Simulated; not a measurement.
**TlI: course of a relaxation**

These are results of an electronic-structure code, DFT LDA, scalar-relativistic, plane waves, PAW, not measurements. (420 eV cutoff, 8×8×8 k-mesh, Gaussian smearing of 0.02 eV, no spin polarisation)

What was changed: relaxed at 3 GPa.

Spin–orbit coupling is left out, which can shift energies with elements as heavy as these.

Command:

```bash
dft run input.yaml --threads 1 --pin off --max-ram 2560MiB --backend cpu --events-out ev --progress --plain --runs-dir out
```

Input:

```yaml
crystal:
  lattice:
    - [4.0254517624, 0.0, 0.0]
    - [0.0, 4.0254517624, 0.0]
    - [0.0, 0.0, 4.0254517624]
  atoms:
    - { symbol: Tl, position: [0.0, 0.0, 0.0] }
    - { symbol: I, position: [0.5, 0.5, 0.5] }
basis:
  ecutwfc: 420
kpoints:
  mp_grid: { grid: [8, 8, 8] }
hamiltonian:
  xc: lda
scf:
  occupations: { method: gaussian, width: 0.02 }
output:
  forces: true
  stress: true
  eigenvalues: true
relax:
  adjacent_minimum: "off"
  f_tol: 0.008
  max_steps: 50
  cell: { stress_tol: 0.08, p_target: 3.0 }
```

F is the free energy. Steps run on the plane waves of an earlier cell, but the last one, and at times one on the way, on a freshly chosen basis, so a repeated geometry can differ a little in energy. The relaxation lowers the enthalpy F + PV at the target pressure, so F itself can rise.

Steps:

| step | F − F(1) (eV) | largest force component (eV/Å) | V (Å³/atom) | P (GPa) |
| --- | --- | --- | --- | --- |
| 1 | 0.0000 | 0.000 | 32.615 | 0.85 |
| 2 | 0.0378 | 0.000 | 30.896 | 2.86 |
| 3 | 0.0419 | 0.000 | 30.783 | 3.02 |
| 4 | 0.0427 | 0.000 | 30.783 | 3.01 |

Relaxed structure:

```
CELL_PARAMETERS angstrom
3.94865 0.00000 0.00000
0.00000 3.94865 0.00000
0.00000 0.00000 3.94865
ATOMIC_POSITIONS crystal
Tl 0.00000 0.00000 0.00000
I 0.50000 0.50000 0.50000
```

The structure is cubic, space group Pm-3m (No. 221). The conventional cell has a = 3.949 Å, b = 3.949 Å, c = 3.949 Å, α = 90.00°, β = 90.00°, γ = 90.00°. Around Tl (site symmetry m-3m) lie 8 I at 3.42 Å. I (site symmetry m-3m) is surrounded by 8 Tl at 3.42 Å.

The run converged. It took 11 s on 1 thread of Oxide Virtual Turin-like Processor (Zen 5), with other jobs on the host, peak memory 0.4 GiB.